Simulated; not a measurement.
**Cs: the effect of target pressure**

Cs:

```
CELL_PARAMETERS angstrom
5.56631 0.00000 0.00000
-2.78315 4.82056 0.00000
0.00000 0.00000 9.25848
ATOMIC_POSITIONS crystal
Cs 0.66667 0.33333 0.75000
Cs 0.33333 0.66667 0.25000
```

This isn't the form of Cs at room conditions, which is bcc.

Alike in all runs:

| Item | Value |
| --- | --- |
| Program | unnamed code |
| Task | relaxation of cell and atoms |
| Functional | PBEsol |
| Potentials or basis | built-in PAW |
| Cutoff | 420 eV (not typed: the program's choice for these potentials) |
| k mesh | 6 × 6 × 3 |
| Occupations | fermi-dirac, width 0.05 eV |
| Spin | no spin polarisation |

Each run relaxes the cell or the atoms first.

```csv
target pressure,relaxed volume (Å³/atom)
0 GPa,109.90
2 GPa,65.37
5 GPa,39.92
10 GPa,30.93
20 GPa,26.83
30 GPa,?
```

Question: What does the run with target pressure 30 GPa give?

Answer: Relaxed volume 24.60 Å³/atom.

Worked out: A parabola through the other rows of the relaxed volume, of slope 13.9 Å³/atom per GPa there, extrapolates to 123.97 Å³/atom, against the run's 24.60.

Caveats: the plane-wave basis is chosen anew once the cell has moved, so the energies of steps on either side of that aren't comparable; the PAW data sets come from PBE, with cores solved anew for the run's functional, which leaves a small shift of forces and pressure; the volume moved by over 15 % (some runs).

Time and hardware: 6 timed runs behind this (PBEsol cell relaxation; inputs of 2 atoms) took 9.3 to 18 s of wall time each (median 17 s), on 2 threads of Arm Neoverse V2. Launch command: `dft run input.yaml --threads 2 --pin off --max-ram 5632MiB --backend cpu --events-out ev --progress --plain --runs-dir out`. The hosts were shared, so the times are rough. The program was a development build.
